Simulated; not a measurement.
**Symmetry broken, then relaxed in InSb**

Computed with DFT PBE, scalar-relativistic, plane waves, PAW. Settings: plane waves to 420 eV, k-mesh 12×6×6 (Γ-centred), Gaussian smearing 0.15 eV. No spin polarisation. Energies are free energies at this smearing, counted from the undisturbed cell; pressure is positive in compression.

The undisturbed cell (relaxed at this level; this form isn't the usual structure):

```
In Sb
1.0
    -3.09093    0.00000    0.00000
     0.00000   -6.18185    0.00000
     0.00000    3.09093    6.23391
In Sb
2 2
Direct
  0.00000 0.00000 0.00000
  0.00000 0.50000 0.00000
  0.00000 0.75000 0.50000
  0.00000 0.25000 0.50000
```

The atoms are displaced (Å, in the unstrained cell):

```
atom ux uy uz
 In1  -0.066  -0.036  -0.097
 In2   0.066   0.036   0.097
 Sb3  -0.117  -0.094  -0.090
 Sb4   0.117   0.094   0.090
```

The atoms are then relaxed in that fixed cell.

**Question.** Does the relaxation return to the undisturbed structure?

**Answer.** No. It ends 0.3 meV/atom below it, nearly level but in another symmetry or volume. The disturbance itself cost 24.5 meV/atom. The final space group reads Cmme (tolerance 0.05 Å) and the volume changes by 0.00 %.

Final structure:

```xyz
4
Lattice="-3.0909 0.0000 0.0000 0.0000 -6.1819 0.0000 0.0000 3.0909 6.2339" Properties=species:S:1:pos:R:3 pbc="T T T"
In   -0.1578   -0.0027    0.0004
In   -2.9334   -3.0936    0.0002
Sb   -3.0807   -3.0868    3.1169
Sb   -0.0100    0.0013    3.1165
```

The relaxation, step by step (energy from the first step):

| step | ΔE (meV/atom) | largest force component (eV/Å) | pressure (GPa) |
| --- | --- | --- | --- |
| 1 | 0.0 | 0.415 | n/a |
| 2 | -22.8 | 0.140 | n/a |
| 3 | -24.6 | 0.005 | n/a |
| 4 | -24.6 | 0.005 | n/a |
| 5 | -24.6 | 0.004 | n/a |
| 6 | -24.7 | 0.006 | n/a |
| 7 | -24.8 | 0.008 | n/a |

Frames along the relaxation (Å, eV/Å):

```xyz
4
Lattice="-3.091 0.000 0.000 0.000 -6.182 0.000 0.000 3.091 6.234" Properties=species:S:1:pos:R:3:forces:R:3 pbc="T T T" step=1
In   -0.066   -0.036   -0.097    0.001    0.200    0.186
In    0.066   -3.055    0.097    0.019   -0.168   -0.415
Sb   -3.208   -3.185    3.027    0.038    0.304    0.379
Sb   -2.974    0.094    3.207   -0.058   -0.336   -0.150
4
Lattice="-3.091 0.000 0.000 0.000 -6.182 0.000 0.000 3.091 6.234" Properties=species:S:1:pos:R:3:forces:R:3 pbc="T T T" step=2
In   -0.070    0.017   -0.013   -0.003    0.007    0.060
In    0.071   -3.071   -0.005    0.003   -0.010    0.044
Sb   -3.142   -3.144    3.119    0.022    0.140   -0.030
Sb   -3.041    0.017    3.134   -0.023   -0.136   -0.074
4
Lattice="-3.091 0.000 0.000 0.000 -6.182 0.000 0.000 3.091 6.234" Properties=species:S:1:pos:R:3:forces:R:3 pbc="T T T" step=3
In   -0.083    0.011    0.000   -0.004   -0.001    0.001
In    0.082   -3.080    0.000    0.004   -0.001    0.001
Sb   -3.101   -3.103    3.117    0.004    0.003   -0.001
Sb   -3.080   -0.011    3.117   -0.005   -0.001   -0.001
4
Lattice="-3.091 0.000 0.000 0.000 -6.182 0.000 0.000 3.091 6.234" Properties=species:S:1:pos:R:3:forces:R:3 pbc="T T T" step=4
In   -0.083    0.011    0.000   -0.004   -0.001    0.001
In    0.082   -3.080    0.000    0.004   -0.001    0.001
Sb   -3.101   -3.103    3.117    0.004    0.003   -0.001
Sb   -3.080   -0.011    3.117   -0.005   -0.001   -0.001
4
Lattice="-3.091 0.000 0.000 0.000 -6.182 0.000 0.000 3.091 6.234" Properties=species:S:1:pos:R:3:forces:R:3 pbc="T T T" step=5
In   -0.090    0.008    0.000   -0.004   -0.001   -0.001
In    0.089   -3.083    0.000    0.004   -0.001   -0.001
Sb   -3.091   -3.099    3.117    0.000   -0.001    0.001
Sb   -3.090   -0.009    3.117    0.000    0.003    0.001
4
Lattice="-3.091 0.000 0.000 0.000 -6.182 0.000 0.000 3.091 6.234" Properties=species:S:1:pos:R:3:forces:R:3 pbc="T T T" step=6
In   -0.124    0.000    0.000   -0.006    0.000   -0.002
In    0.123   -3.091    0.000    0.006    0.000   -0.002
Sb   -3.082   -3.090    3.117   -0.004   -0.005    0.001
Sb   -3.099   -0.002    3.117    0.004    0.005    0.003
4
Lattice="-3.091 0.000 0.000 0.000 -6.182 0.000 0.000 3.091 6.234" Properties=species:S:1:pos:R:3:forces:R:3 pbc="T T T" step=7
In   -0.158   -0.003    0.000   -0.008    0.000   -0.003
In    0.158   -3.094    0.000    0.008    0.000   -0.002
Sb   -3.081   -3.087    3.117   -0.005   -0.006    0.002
Sb   -3.101    0.001    3.116    0.005    0.005    0.003
```

Cost: 3 runs of about 3.4 core-minutes in all, on AMD EPYC 9R45 (Zen 5) (shared hosts).